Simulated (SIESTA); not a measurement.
Crystal: Er2Cu3Si.

```
Er Cu Si
1.0
     4.12820    0.00000    0.00000
     0.00000    3.56647    0.00000
    -0.00972    0.00000    7.31438
Er Cu Si
2 3 1
Direct
  0.49976 0.00000 0.49876
  0.00003 0.00000 0.00201
  0.00026 0.50000 0.34074
  0.50009 0.50000 0.82651
  0.49984 0.50000 0.16350
  0.99982 0.50000 0.66848
```

The cell comes from a database or a generator and needn't be the stable form of this composition.

```yaml
Program: SIESTA 5.4.2
Task: single point
Functional: PBEsol
Potentials_or_basis: PseudoDojo 0.4 standard with PseudoDojo 3+ lanthanides (4f in the core) (PBE and PBEsol files)
Basis: DZP (energy shift 0.003 Ry; two zetas on semicore shells)
Grid_cutoff: 800 Ry
Energy_shift: 0.003 Ry
k_mesh: 7 × 8 × 4
Occupations: fermi-dirac, width 0.05 eV
Spin: collinear spin, ferromagnetic start
Starting_moments: "[3.0, 3.0, 0.6, 0.6, 0.6, 0.0] μB"
```

On this cell: pressure -4.2 GPa; largest force 0.108 eV/Å; net moment 0.00 μB per cell; band gap on the k mesh none (metal or under the smearing width).

The same run follows on a disturbed copy (atoms moved at random, drawn with an rms of 0.05 Å):

```xyz
6
Lattice="4.1282 0.0000 0.0000 0.0000 3.5665 0.0000 -0.0097 0.0000 7.3144" Properties=species:S:1:pos:R:3 pbc="T T T"
Er    2.0527    0.0020    3.6489
Er    0.0162   -0.0216   -0.0070
Cu   -0.0082    1.7942    2.5265
Cu    2.0312    1.7387    6.0595
Cu    2.0490    1.7226    1.2444
Si    4.1133    1.7695    4.8914
```

Task: What does the disturbed cell give?

Result: The energy (extrapolated to zero smearing) moves by +4.1 meV/atom; pressure -4.1 GPa; largest force 0.368 eV/Å; net moment 0.00 μB per cell; band gap on the k mesh none (metal or under the smearing width).

Forces on the atoms (eV/Å):
```
Er   0.005 -0.105 -0.011
Er  -0.140 -0.073  0.231
Cu  -0.032 -0.074 -0.203
Cu   0.194  0.088  0.136
Cu   0.084  0.150 -0.326
Si  -0.116  0.013  0.174
```

Stress tensor (GPa, compression positive):
```
-4.53  0.01  0.09
 0.01 -4.19  0.20
 0.09  0.20 -3.55
```

Caveats: the magnetic or orbital state may not be the lowest; the potentials were made for another functional, which shifts forces and pressure; short orbitals over semicore shells can move pressures by several GPa; spin-orbit coupling is left out, which moves the levels of the heavy elements; the 4f electrons are frozen in the core as for a trivalent ion, so they carry no moment and show no levels; the basis of atomic orbitals isn't converged, which shifts pressures, moduli and gaps.

Of two timed runs behind this (PBEsol single point; inputs of 6 atoms), the shorter took 7.1 min of wall time and the longer 7.5 min, on one thread of AMD EPYC 9R45 (Zen 5). Launch command of the longer: `siesta < Er2Cu3Si.fdf > Er2Cu3Si.out 2>&1`. The hosts were shared, so the times are rough.
